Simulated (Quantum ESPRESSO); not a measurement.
# HfRu (Pm-3m) in Quantum ESPRESSO: equation of state, part 2 of 2

Quantum ESPRESSO 7.5. The steps go on from the part before.

## 8. Single point, PBE, 17.91 Å³/atom

pw.in

```
&CONTROL
  calculation = 'scf'
  prefix = 'pwscf'
  outdir = './tmp'
  pseudo_dir = './pseudo'
  tprnfor = .true.
  tstress = .true.
  disk_io = 'nowf'
/
&SYSTEM
  ibrav = 0
  nat = 2
  ntyp = 2
  ecutwfc = 60
  nbnd = 21
  occupations = 'smearing'
  smearing = 'fd'
  degauss = 0.00367493
/
&ELECTRONS
  conv_thr = 4d-10
  electron_maxstep = 120
  mixing_beta = 0.5
/
ATOMIC_SPECIES
Hf   178.4900 Hf-sp.oncvpsp.upf
Ru   101.0700 Ru_ONCV_PBE-1.0.oncvpsp.upf
CELL_PARAMETERS angstrom
   3.2964082549    0.0000000000    0.0000000000
   0.0000000000    3.2964082549    0.0000000000
   0.0000000000    0.0000000000    3.2964082549
ATOMIC_POSITIONS crystal
Hf     0.0000000000    0.0000000000    0.0000000000
Ru     0.5000000000    0.5000000000    0.5000000000
K_POINTS automatic
8 8 8 0 0 0
```

Potentials or basis: SSSP 1.3 efficiency PBE.

Started as:

```bash
> OMP_NUM_THREADS=1 pw.x -in pw.in > pw.out
```

pw.out:

```text
This program is part of the open-source Quantum ESPRESSO suite
     for quantum simulation of materials; please cite
[... 9 lines left out ...]
     --------------------
     sticks:   dense  smooth     PW     G-vecs:    dense   smooth      PW
     Sum         749     749    233                15203    15203    2601

     Using Slab Decomposition

     bravais-lattice index     =            0
     lattice parameter (alat)  =       6.2293  a.u.
     unit-cell volume          =     241.7239 (a.u.)^3
     number of atoms/cell      =            2
     number of atomic types    =            2
     number of electrons       =        28.00
     number of Kohn-Sham states=           21
     kinetic-energy cutoff     =      60.0000  Ry
     charge density cutoff     =     240.0000  Ry
     scf convergence threshold =      4.0E-10
     mixing beta               =       0.5000
     number of iterations used =            8  plain     mixing
     Exchange-correlation= PBE
                           (   1   4   3   4   0   0   0)

     celldm(1)=   6.229309  celldm(2)=   0.000000  celldm(3)=   0.000000
     celldm(4)=   0.000000  celldm(5)=   0.000000  celldm(6)=   0.000000

     crystal axes: (cart. coord. in units of alat)
               a(1) = (   1.000000   0.000000   0.000000 )
               a(2) = (   0.000000   1.000000   0.000000 )
               a(3) = (   0.000000   0.000000   1.000000 )

     reciprocal axes: (cart. coord. in units 2 pi/alat)
               b(1) = (  1.000000  0.000000  0.000000 )
               b(2) = (  0.000000  1.000000  0.000000 )
               b(3) = (  0.000000  0.000000  1.000000 )

     PseudoPot. # 1 for Hf read from file:
     Hf-sp.oncvpsp.upf
     Pseudo is Norm-conserving + core correction, Zval = 12.0
     Generated using ONCVPSP code by D. R. Hamann
     Using radial grid of 1656 points,  8 beta functions with:
                l(1) =   0
                l(2) =   0
                l(3) =   1
                l(4) =   1
                l(5) =   2
                l(6) =   2
                l(7) =   3
                l(8) =   3

     PseudoPot. # 2 for Ru read from file:
     Ru_ONCV_PBE-1.0.oncvpsp.upf
     Pseudo is Norm-conserving, Zval = 16.0
     Generated using ONCVPSP code by D. R. Hamann
     Using radial grid of 1458 points,  6 beta functions with:
                l(1) =   0
                l(2) =   0
                l(3) =   1
                l(4) =   1
                l(5) =   2
                l(6) =   2

     atomic species   valence    mass     pseudopotential
     Hf               12.00   178.49000     Hf( 1.00)
     Ru               16.00   101.07000     Ru( 1.00)

     48 Sym. Ops., with inversion, found

   Cartesian axes

     site n.     atom                  positions (alat units)
         1        Hf     tau(   1) = (   0.0000000   0.0000000   0.0000000  )
         2        Ru     tau(   2) = (   0.5000000   0.5000000   0.5000000  )

     number of k points=    35  Fermi-Dirac smearing, width (Ry)=  0.0037
                       cart. coord. in units 2pi/alat
        k(    1) = (   0.0000000   0.0000000   0.0000000), wk =   0.0039062
        k(    2) = (   0.0000000   0.0000000   0.1250000), wk =   0.0234375
        k(    3) = (   0.0000000   0.0000000   0.2500000), wk =   0.0234375
        k(    4) = (   0.0000000   0.0000000   0.3750000), wk =   0.0234375
        k(    5) = (   0.0000000   0.0000000  -0.5000000), wk =   0.0117188
        k(    6) = (   0.0000000   0.1250000   0.1250000), wk =   0.0468750
[... 27 lines left out ...]
        k(   34) = (   0.3750000  -0.5000000  -0.5000000), wk =   0.0234375
        k(   35) = (  -0.5000000  -0.5000000  -0.5000000), wk =   0.0039062

     Dense  grid:    15203 G-vectors     FFT dimensions: (  32,  32,  32)

     Initial potential from superposition of free atoms

     starting charge      27.9976, renormalised to      28.0000
     Starting wfcs are   20 randomized atomic wfcs +    1 random wfcs

     Self-consistent Calculation

     iteration #  1     ecut=    60.00 Ry     beta= 0.50
     Davidson diagonalization with overlap
     ethr =  1.00E-02,  avg # of iterations =  3.1

     total energy              =    -301.27703538 Ry
     estimated scf accuracy    <       0.42788336 Ry

     iteration #  2     ecut=    60.00 Ry     beta= 0.50
     Davidson diagonalization with overlap
     ethr =  1.53E-03,  avg # of iterations =  2.1
[... 64 lines left out ...]
     total energy              =    -301.48601286 Ry
     estimated scf accuracy    <          4.7E-10 Ry

     iteration # 12     ecut=    60.00 Ry     beta= 0.50
     Davidson diagonalization with overlap
     ethr =  1.67E-12,  avg # of iterations =  2.1

     End of self-consistent calculation

          k = 0.0000 0.0000 0.0000 (  1863 PWs)   bands (ev):

   -54.4321 -43.9555 -24.3813 -24.3813 -24.3813 -12.4520 -12.4520 -12.4520
    10.5671  13.6513  13.6513  16.6647  16.6647  16.6647  20.1740  20.1740
    23.4863  23.4863  23.4863  26.1963  26.1963

          k = 0.0000 0.0000 0.1250 (  1895 PWs)   bands (ev):

   -54.4315 -43.9540 -24.3905 -24.3800 -24.3800 -12.4998 -12.4506 -12.4506
    10.8839  13.8013  13.8675  16.6279  16.6279  16.7472  19.8393  20.2722
    22.4259  22.4259  23.3000  25.2707  27.5806
[... 187 lines left out ...]
          k = 0.3750-0.5000-0.5000 (  1892 PWs)   bands (ev):

   -54.4208 -43.9224 -24.4359 -24.4359 -24.4240 -12.7057 -12.7057 -12.6637
    15.0286  15.2776  15.2776  15.7782  16.8769  16.8769  18.2270  18.5750
    23.1034  24.0519  25.3443  26.1942  26.7227

          k =-0.5000-0.5000-0.5000 (  1904 PWs)   bands (ev):

   -54.4202 -43.9207 -24.4340 -24.4340 -24.4340 -12.7058 -12.7058 -12.7058
    15.3471  15.3471  15.3471  16.5179  16.5179  16.5179  18.2366  18.2366
    24.0802  24.0802  24.6654  26.3919  27.3630

     the Fermi energy is    18.2196 ev

!    total energy              =    -301.48601286 Ry
     estimated scf accuracy    <          2.0E-10 Ry
     smearing contrib. (-TS)   =      -0.00044314 Ry
     internal energy E=F+TS    =    -301.48556972 Ry

     The total energy is F=E-TS. E is the sum of the following terms:
     one-electron contribution =     -69.95993010 Ry
     hartree contribution      =      48.43542222 Ry
     xc contribution           =     -48.33626178 Ry
     ewald contribution        =    -231.62480006 Ry

     convergence has been achieved in  12 iterations

     Forces acting on atoms (cartesian axes, Ry/au):

     atom    1 type  1   force =     0.00000000    0.00000000    0.00000000
     atom    2 type  2   force =     0.00000000    0.00000000    0.00000000

     Total force =     0.000000     Total SCF correction =     0.000000

     Computing stress (Cartesian axis) and pressure

          total   stress  (Ry/bohr**3)                   (kbar)     P=      -83.22
  -0.00056572   0.00000000   0.00000000          -83.22        0.00        0.00
   0.00000000  -0.00056572   0.00000000            0.00      -83.22        0.00
   0.00000000   0.00000000  -0.00056572            0.00        0.00      -83.22

=------------------------------------------------------------------------------=
   JOB DONE.
=------------------------------------------------------------------------------=
```

It took 18 s on 1 thread of Arm Neoverse V1, shared host; peak memory 0.07 GiB.

What came out:

- Free energy: -4101.9262 eV
- Pressure: -8.3 GPa
- Band gap on the k mesh: none (metal or under the smearing width)

## 9. Equation of state, PBE

Potentials or basis: SSSP 1.3 efficiency PBE.

This step only gathers the single runs of the series.

What came out:

```
Equilibrium volume                      : 17.11 Å³/atom
Bulk modulus                            : 198 GPa
Pressure derivative of the bulk modulus : 4.1
```

Energy against volume, from the lowest point:
```tsv
volume (Å³/atom)	energy (meV/atom)
15.882	60.60
16.220	30.37
16.558	10.81
16.896	0.99
17.234	0.00
17.572	6.93
17.910	21.00
```

Spin-orbit coupling is left out, which matters for the levels of Hf. Zero-point motion and thermal expansion aren't in these numbers.
